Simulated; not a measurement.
Crystal: LuHg.

```xyz
2
Lattice="3.6070 0.0000 0.0000 0.0000 3.6070 0.0000 0.0000 0.0000 3.6070" Properties=species:S:1:pos:R:3 pbc="T T T"
Hg    0.0000    0.0000    0.0000
Lu    1.8035    1.8035    1.8035
```

* Program: an electronic-structure code
* Task: single point
* Functional: PBE
* Potentials or basis: built-in PAW
* Cutoff: 420 eV (not typed: the program's choice for these potentials)
* k mesh: 7 × 7 × 7
* Occupations: fermi-dirac, width 0.05 eV
* Spin: no spin polarisation

On this cell: pressure 2.9 GPa; largest force zero by symmetry; band gap on the k mesh none (metal or under the smearing width).

The same run follows on a disturbed copy (atoms moved at random, drawn with an rms of 0.05 Å):

```
CELL_PARAMETERS angstrom
3.60700 0.00000 0.00000
0.00000 3.60700 0.00000
0.00000 0.00000 3.60700
ATOMIC_POSITIONS crystal
Hg 0.98808 0.00397 0.99876
Lu 0.48923 0.50149 0.50080
```

Question: What changes?

Answer: The energy (extrapolated to zero smearing) moves by +0.1 meV/atom; pressure 2.9 GPa; largest force 0.037 eV/Å; band gap on the k mesh none (metal or under the smearing width).

Forces on the atoms (eV/Å):
```
Hg   0.012 -0.027  0.022
Lu  -0.012  0.027 -0.022
```

Of two timed runs behind this (PBE single point; inputs of 2 atoms), the shorter needed 2.4 s of wall time and the longer 22 s, on 2 threads of Arm Neoverse N1. Launch command: `dft run input.yaml --threads 2 --pin off --max-ram 5120MiB --backend cpu --events-out ev --progress --plain --runs-dir out`. The hosts were shared, so the times are rough. The program was a development build.
